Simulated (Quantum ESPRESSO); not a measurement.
# GaAs: phonons with RPBE

The system is GaAs.

```
As Ga
1.0
     3.99359    0.00000    0.00000
    -1.99680    3.45855    0.00000
     0.00000    0.00000    6.58611
As Ga
2 2
Direct
  0.66667 0.33333 0.87402
  0.33333 0.66667 0.37402
  0.66667 0.33333 0.49998
  0.33333 0.66667 0.99998
```

Measurements of this composition are mostly on another form, of space group No. 216.

| Quantity | Value |
| --- | --- |
| Program | Quantum ESPRESSO 7.5 |
| Task | phonons |
| Functional | RPBE |
| Potentials or basis | PseudoDojo 0.4.1 SR PBE standard |
| Cutoff | 1143 eV |
| Density cutoff | 4572 eV |
| k mesh | 4 × 4 × 2, shifted |
| Occupations | fermi-dirac, width 0.05 eV |
| Spin | no spin polarisation |
| Mixing beta | 0.5 |
| Most SCF iterations | 120 |
| SCF threshold | 8e-10 Ry |

```json
{
 "Relaxed volume": "24.68 Å³/atom",
 "Relaxed cell": "a = 4.116 Å, b = 4.116 Å, c = 6.729 Å, α = 90.00°, β = 90.00°, γ = 120.00°",
 "Space group after relaxing (to 0.05 Å)": "P6_3mc (No. 186)",
 "Pressure after relaxing": "0.2 GPa",
 "Highest phonon frequency at Γ, LO-TO splitting left out": "246 cm⁻¹"
}
```

Final structure:
```
CELL_PARAMETERS angstrom
4.11636 0.00000 0.00000
-2.05818 3.56488 0.00000
0.00000 0.00000 6.72852
ATOMIC_POSITIONS crystal
As 0.66667 0.33333 0.87457
As 0.33333 0.66667 0.37457
Ga 0.66667 0.33333 0.49943
Ga 0.33333 0.66667 0.99943
```

Levels at points of the mesh, in eV from the valence-band top:
```csv
k point,band 24,band 25,band 26,band 27,band 28,band 29,band 30,band 31,band 32,band 33
"(0.00, 0.00, 0.25)",-1.85,-0.79,-0.79,0.00,0.00,0.96,1.64,3.91,3.91,4.19
```

Phonon frequencies in cm⁻¹ (negative: imaginary):
| q point | frequencies |
| --- | --- |
| (0.000, 0.000, 0.000) | -11 -11 8 55 55 195 211 233 233 244 246 246 |

Optical modes at Γ, degenerate ones joined, polar ones without the macroscopic field:
```
cm⁻¹  components  symmetry     active in
  55           2        E2         Raman
 195           1        B1        silent
 211           1        B1        silent
 233           2        E2         Raman
 244           1        A1  IR and Raman
 246           2        E1  IR and Raman
```

Wall time 19 min on 1 thread of Arm Neoverse V2 (shared host), peak memory 0.16 GiB.

Caveat: the k mesh is coarse (spacing up to 0.48 Å⁻¹), so the values aren't converged; the potentials were made for another functional, which shifts forces and pressure; the shifted mesh misses Γ, where the gap is smaller or closed, so treating the crystal as an insulator may be wrong and the dielectric response too small.
